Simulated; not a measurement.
## Does AlGaP2 in P-4m2 form from AlP and GaP?

Plane-wave DFT with scalar-relativistic PAW potentials, cutoff 500 eV, Γ-centred meshes chosen by cell and gap, Gaussian smearing with energies taken to zero width. Every cell was relaxed (cell and atoms) in a run of its own, within the symmetry of its start. Functional: r2SCAN.

The ternary relaxed to P-4m2, 4 atoms in the computed cell, a = 3.866 Å, c = 5.462 Å; sites (symmetry × multiplicity) Al -4m2 × 1, Ga -4m2 × 1, P 2mm. × 2.

Total energies hold large constants for each element; a whole number of eV per atom of each element is taken off below, which cancels in a balanced reaction.

| compound | lowest structure computed | structures tried | V (Å³/atom) | gap on mesh (eV) | E (eV per formula unit, common shift removed) |
| --- | --- | --- | --- | --- | --- |
| AlGaP2 | P-4m2 | 1 | 20.41 | 1.92 | -3.5360 |
| AlP | F-43m | 3 | 20.55 | 1.93 | -2.0662 |
| GaP | F-43m | 3 | 20.25 | 1.90 | -1.4829 |

Task: Balance the reaction and work out its energy at 0 K.

Result: The balance is AlP + GaP → AlGaP2. ΔE = 0.013 eV per formula unit, 3.3 meV/atom, and the volume changes by 0.1 %. This form of the ternary lies above these binaries, so at 0 K it is at best metastable, by at least this much: a few tens of meV per atom are within reach of entropy at synthesis temperatures (k_BT is 86 meV at 1000 K), though mixing entropy favours a disordered solid solution, not this ordered cell. Against the elements it is bound by 0.63 eV/atom, many times the size of this reaction energy: the binaries together are bound more strongly still, and stability is decided by the small difference. A lower form of a binary that wasn't tried would raise the value, and a lower form of the ternary would lower it.

Run times: 6 timed runs behind this took 3.8 to 63 s of wall time each (median 13 s), on 1 to 8 threads of various Arm Neoverse and Intel Xeon processors (where recorded). Launch command of the longest: `dft run input.yaml --threads 1 --pin off --max-ram 2560MiB --backend cpu --events-out ev --progress --plain --runs-dir out`. Some hosts were shared, so the times are rough. The program was a development build.
